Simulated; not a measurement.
## Ionic part of the dielectric constant of RbCl at 42 GPa, mode by mode

The calculation used DFT PBEsol, scalar-relativistic, plane waves, PAW. Settings: 420 eV plane-wave cutoff, Γ-centred 6×6×6 mesh, fixed occupations. No spin polarisation. Phonons by linear response, acoustic sum rule imposed.

The structure is cubic, space group Pm-3m (No. 221). The conventional cell has a = 3.248 Å, b = 3.248 Å, c = 3.248 Å, α = 90.00°, β = 90.00°, γ = 90.00°. Rb (site symmetry m-3m) has 8 Cl at 2.81 Å as nearest neighbours. Cl (site symmetry m-3m) has 8 Rb at 2.81 Å as nearest neighbours.

Other phases may be more stable at this pressure. The run warned that the force constants aren't converged on this k mesh, so the frequencies and all that is formed from them are rough.

The primitive cell has V = 34.26 Å³ and ε∞,xx = 3.990. Each polar mode adds Δε = (4.92064×10⁷/V)·S/ν² along x, with S its oscillator strength in e²/amu, ν in cm⁻¹ and V in Å³.

Q: From these modes, find each Δε and ε0,xx.
```csv
ν (cm⁻¹),S_xx (e²/amu)
305.0,0.06592
```

A:
| ν (cm⁻¹) | Δε |
| --- | --- |
| 305.0 | 1.02 |

The sum is 1.018, so ε0,xx = 5.01; the run's tensor has 5.01.

Q: Where do the longitudinal modes lie for a wave vector along x?

A: At 342 cm⁻¹. The Lyddane–Sachs–Teller product Π(ν_LO/ν_TO)² = 1.26 matches ε0/ε∞ = 1.26.

This CsCl-type form isn't the usual stable structure of the compound at low pressure.

Timing: the PBEsol phonon run behind this took 6 s of wall time on one thread (processor not recorded). The program was a development build.
